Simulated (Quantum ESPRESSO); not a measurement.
The system is PbO (Litharge).

```xyz
4
Lattice="3.9900 0.0000 0.0000 0.0000 3.9900 0.0000 0.0000 0.0000 5.0100" Properties=species:S:1:pos:R:3 pbc="T T T"
Pb    1.9950    0.0000    3.8076
Pb    0.0000    1.9950    1.2024
O     1.9950    1.9950    0.0000
O     0.0000    0.0000    0.0000
```

```yaml
Program: Quantum ESPRESSO 7.5
Task: phonons
Functional: PBEsol
Potentials_or_basis: GBRV 1.5 PBEsol
Cutoff: 612 eV
Density_cutoff: 4898 eV
k_mesh: 5 × 5 × 4
Occupations: methfessel-paxton, width 0.272 eV
Spin: no spin polarisation
Mixing_beta: 0.5
Most_SCF_iterations: 120
SCF_threshold: 8e-10 Ry
```

The cell and the atoms were relaxed first, to 20.07 Å³/atom (a = 3.983 Å, b = 3.983 Å, c = 5.063 Å, α = 90.00°, β = 90.00°, γ = 90.00°), and the response was taken there.

```cif
data_structure
_symmetry_space_group_name_H-M 'P 1'
_symmetry_Int_Tables_number 1
_cell_length_a 3.9826
_cell_length_b 3.9826
_cell_length_c 5.0626
_cell_angle_alpha 90.000
_cell_angle_beta 90.000
_cell_angle_gamma 90.000
_cell_volume 80.30
loop_
_atom_site_label
_atom_site_type_symbol
_atom_site_fract_x
_atom_site_fract_y
_atom_site_fract_z
_atom_site_occupancy
Pb1 Pb 0.50000 0.00000 0.76624 1
Pb2 Pb 0.00000 0.50000 0.23376 1
O1 O 0.50000 0.50000 0.00000 1
O2 O 0.00000 0.00000 0.00000 1
```

The first run showed a gap, so the response started from a second, tighter run with fixed occupations.

Question: Where do the zone-centre optical modes lie?

Answer: Eg at 82 cm⁻¹ (Raman); A1g at 146 cm⁻¹ (Raman); Eu at 253 cm⁻¹ (IR); B1g at 341 cm⁻¹ (Raman); A2u at 390 cm⁻¹ (IR); Eg at 407 cm⁻¹ (Raman). Polar modes are given without the macroscopic field (transverse values).

Optical modes at Γ, degenerate ones joined, polar ones without the macroscopic field:
| cm⁻¹ | components | symmetry | active in | IR intensity, summed ((D/Å)²/amu) |
| --- | --- | --- | --- | --- |
| 82 | 2 | Eg | Raman | 0.00 |
| 146 | 1 | A1g | Raman | 0.00 |
| 253 | 2 | Eu | IR | 61.77 |
| 341 | 1 | B1g | Raman | 0.00 |
| 390 | 1 | A2u | IR | 15.87 |
| 407 | 2 | Eg | Raman | 0.00 |

Zone-centre frequencies without and with the macroscopic field along z (cm⁻¹):
|  | optical modes in rising order |
| --- | --- |
| without | 82 82 146 253 253 341 390 407 407 |
| with the field | 82 82 146 253 253 341 407 407 469 |

Born effective charge tensors (e):
atom 1, Pb
```
3.15 0.00 0.00
0.00 3.15 0.00
0.00 0.00 2.26
```
atom 2, Pb
```
3.15 0.00 0.00
0.00 3.15 0.00
0.00 0.00 2.26
```
atom 3, O
```
-3.16  0.00  0.00
 0.00 -3.16  0.00
 0.00  0.00 -2.26
```
atom 4, O
```
-3.16  0.00  0.00
 0.00 -3.16  0.00
 0.00  0.00 -2.26
```

Caveat: the mesh is thin for the dielectric tensor, Born charges and intensities, which usually come out too large; the layers were relaxed without a dispersion term, so their spacing and the soft interlayer modes are unreliable; this smearing can shift energies of a crystal with a gap; on a mesh that holds Γ this program's dielectric tensor can be off by some percent beyond the error of the mesh; spin-orbit coupling is left out, which as a rule narrows the gap of such compounds by several tenths of an eV; an odd mesh through Γ misses points on the zone boundary, where band edges often lie.

Run time: the PBEsol phonon run behind this took 30 min on one thread of Intel Xeon Platinum 8259CL (Skylake/Cascade Lake). The host was shared with other jobs, which can slow a run.
